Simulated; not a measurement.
## SnS: a workflow

**The experiment.** The Crystallography Open Database holds a cell as deposited of cubic SnS (space group Fm-3m), temperature not stated (1968): a = 5.800 Å, 24.39 Å³/atom.

Computed with an electronic-structure code (plane waves, PAW, 420 eV cutoff): PBE, scalar-relativistic, no spin polarisation, Γ-centred 10×10×10 mesh, 0.05 eV Gaussian smearing. The datasets are the program's generated set soft_2.

The chain of runs began from a cell as deposited in COD, expanded in volume.

Starting cell, 1 % over the database's volume:

```
CELL_PARAMETERS angstrom
0.00000 2.90963 2.90963
2.90963 0.00000 2.90963
2.90963 2.90963 0.00000
ATOMIC_POSITIONS crystal
Sn 0.50000 0.50000 0.50000
S 0.00000 0.00000 0.00000
```

The steps in volume:

| run | level | k-mesh | kind | V (Å³/atom) | P (GPa) | E − E(final) (meV/atom) | gap on the mesh (eV) |
| --- | --- | --- | --- | --- | --- | --- | --- |
| 1 | PBE | 10×10×10 | fixed cell | 24.63 | 0.8 | 1.0 | 0.47 |
| 2 | PBE | 10×10×10 | fixed cell | 24.77 | 0.5 | 0.4 | 0.47 |
| 3 | PBE | 10×10×10 | fixed cell | 25.01 | 0.0 | 0.0 | 0.46 |

The final structure (symmetry read at 0.01 Å). The structure is cubic, space group Fm-3m (No. 225). Conventional cell: a = 5.849 Å, b = 5.849 Å, c = 5.849 Å, α = 90.00°, β = 90.00°, γ = 90.00°. Around Sn (site symmetry m-3m) lie 6 S at 2.92 Å. S (site symmetry m-3m) has 6 Sn at 2.92 Å as nearest neighbours. (Neighbours are counted to 15 % beyond the shortest distance.)

- At the final geometry the gap, band path included, is 0.17 eV.
- The equation of state gives B0 = 54 GPa and B0′ = 4.1.
- Against the elements' standard states, run alike and uncorrected, the formation energy is -0.43 eV/atom.

**Why it comes out so.**

Bader charges against formal ones: Sn +1.01 (+2), S −1.01 (−2). The cations give up 50 % of the formal charge; Bader charges stay under formal ones because the anions' density reaches into the cations' basins, the more so the higher the formal charge and the softer the anion.

**Against experiment.** PBE gives 5.849 Å and 25.01 Å³/atom, +2.5 % in volume (+0.8 % in length) from the database's cell. PBE usually overestimates volumes by a few per cent. The static lattice also lacks zero-point motion and thermal expansion, roughly 0.9 to 2.3 % in volume at 300 K (room temperature assumed) by Grüneisen's rule, γ·3k_BT/(B0·V0) with γ of 1 to 2.5, so its own overestimate is larger than the figure.

For this crystal the k-mesh misses a band edge: under PBE at the relaxed cell a band path gives a gap of 0.17 eV where the mesh alone gives 0.46 eV, so gaps on the mesh are upper bounds.

Timing: 8 of the runs behind this (PBE single point; inputs of 2 atoms) needed 0.84 to 6.4 s of wall time each (median 0.86 s), on 2 threads of Arm Neoverse V2. Launch command: `dft run input.yaml --threads 2 --pin off --max-ram 2662MiB --backend cpu --events-out ev --progress --plain --runs-dir out`. The hosts were shared, and the program was a development build.
